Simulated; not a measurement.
Fe2O3 (Hematite), 10 atoms in the cell. It takes space group R-3c (No. 167, trigonal). The conventional cell has a = 5.038 Å, b = 5.038 Å, c = 13.772 Å, α = 90.00°, β = 90.00°, γ = 120.00°. Fe (site symmetry 3) is surrounded by 6 O at 1.95 to 2.12 Å. Around O (site symmetry 2) lie 4 Fe at 1.95 to 2.12 Å. 

* Program: an electronic-structure code
* Task: single point
* Functional: PBE
* Potentials or basis: built-in PAW
* Cutoff: 600 eV
* Density cutoff: 2400 eV
* k mesh: 7 × 7 × 7
* Occupations: fermi-dirac, width 0.05 eV
* Spin: collinear spin, ferromagnetic start
* Starting moments: [3.0, 3.0, 3.0, 3.0, 0.0, 0.0, 0.0, 0.0, 0.0, 0.0] μB

Potentials or basis: built-in PAW.

Launch:

```bash
$ dft run input.yaml --threads 2 --pin off --max-ram 5120MiB --backend cpu --events-out ev --progress --plain --runs-dir out
```

Hardware: 2 threads of Arm Neoverse V2 (shared host).

Task: Estimate the wall time of this run.

Result: Run time: 3.4 min on 2 threads of Arm Neoverse V2 (shared host), peak memory 2.5 GiB. Counts: scf iterations 18, plane waves 3331, k points 44, bands 68.
